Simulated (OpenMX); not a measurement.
**KNbO3 under changes of volume**

One of the cells (13.082 Å³/atom); the others are scaled copies at fixed shape and fractional positions:

```
CELL_PARAMETERS angstrom
4.02918 0.00000 0.00000
0.00000 4.02918 0.00000
0.00000 0.00000 4.02918
ATOMIC_POSITIONS crystal
Nb 0.50000 0.50000 0.50000
K 0.00000 0.00000 0.00000
O 0.50000 0.50000 0.00000
O 0.50000 0.00000 0.50000
O 0.00000 0.50000 0.50000
```

Measurements of this composition are mostly on another form, of space group No. 38.

```yaml
Program: OpenMX 3.8.5
Functional: PBE
Potentials_or_basis: OpenMX 2013 PBE set, Nb7.0-s3p2d2f1, K10.0-s3p2d2, O6.0-s3p2d2, fixed grid of 48 × 48 × 48 points
k_mesh: 7 × 7 × 7
Occupations: fermi-dirac, width 0.05 eV
Spin: no spin polarisation
```

```csv
volume (Å³/atom),energy over the lowest point (meV/atom),gap on the mesh (eV)
12.297,20.26,1.55
12.559,6.50,1.50
12.821,0.00,1.45
13.082,0.04,1.41
13.344,5.94,1.36
13.605,?,?
13.867,32.57,1.27
```

Task: What does the run at 13.605 Å³/atom give?

Result: Energy over the lowest point 16.94 meV/atom; gap on the mesh 1.31 eV.

Worked out: A Birch-Murnaghan fit of order 3 (a polynomial in V^(-2/3)) to the other rows has its minimum at 12.95 Å³/atom with B0 = V·E''(V) = 186 GPa and B' = 4.7. It gives 16.92 meV/atom at 13.605 Å³/atom, against the run's 16.94. A straight line through the other rows of the gap, of slope -2.32 eV per unit of ln V, gives 1.32 eV, against the run's 1.31.

Energies are extrapolated to zero smearing.

Caveats: an odd mesh through Γ misses points on the zone boundary, where band edges often lie; the basis of atomic orbitals isn't converged, which shifts pressures, moduli and gaps. Spin-orbit coupling on Nb is left out.

Time and hardware: 7 timed runs behind this (PBE single point; inputs of 5 atoms) took 6.8 to 8.7 min of wall time each (median 8 min), on one thread of Arm Neoverse V1. Launch command: `openmx KNbO3.dat -nt 1 > KNbO3.std`. The hosts were shared with other jobs, which can slow a run.
